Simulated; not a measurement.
ZnPt3:

```
Pt Zn
1.0
     3.89300    0.00000    0.00000
     0.00000    3.89300    0.00000
     0.00000    0.00000    3.89300
Pt Zn
3 1
Direct
  0.50000 0.50000 0.00000
  0.50000 0.00000 0.50000
  0.00000 0.50000 0.50000
  0.00000 0.00000 0.00000
```

* Program: an electronic-structure code
* Task: single point
* Functional: PBE
* Potentials or basis: built-in PAW
* Cutoff: 420 eV (not typed: the program's choice for these potentials)
* k mesh: 7 × 7 × 7
* Occupations: fermi-dirac, width 0.05 eV
* Spin: no spin polarisation

On this cell: pressure 6.4 GPa; largest force zero by symmetry; band gap on the k mesh none (metal or under the smearing width).

The same run follows on a disturbed copy (atoms moved at random, drawn with an rms of 0.05 Å):

```
CELL_PARAMETERS angstrom
3.89300 0.00000 0.00000
0.00000 3.89300 0.00000
0.00000 0.00000 3.89300
ATOMIC_POSITIONS crystal
Pt 0.50100 0.50081 0.00281
Pt 0.49081 0.99791 0.50294
Pt 0.98810 0.50239 0.49074
Zn 0.99456 0.99927 0.00061
```

Question: What changes?

Answer: The energy (extrapolated to zero smearing) moves by +5.4 meV/atom; pressure 6.6 GPa; largest force 0.655 eV/Å; band gap on the k mesh none (metal or under the smearing width).

Forces on the atoms (eV/Å):
```
Pt  -0.427 -0.119 -0.369
Pt  -0.099  0.223  0.042
Pt   0.463 -0.169  0.432
Zn   0.063  0.065 -0.105
```

Stress tensor (GPa, compression positive):
```
 6.71 -0.01  0.34
-0.01  6.46 -0.01
 0.34 -0.01  6.73
```

Run times: of two timed runs behind this (PBE single point; inputs of 4 atoms), the shorter took 1.4 s of wall time and the longer 24 s, on 2 threads of Arm Neoverse V1. Launch command: `dft run input.yaml --threads 2 --pin off --max-ram 5120MiB --backend cpu --events-out ev --progress --plain --runs-dir out`. The hosts were shared, and the program was a development build.
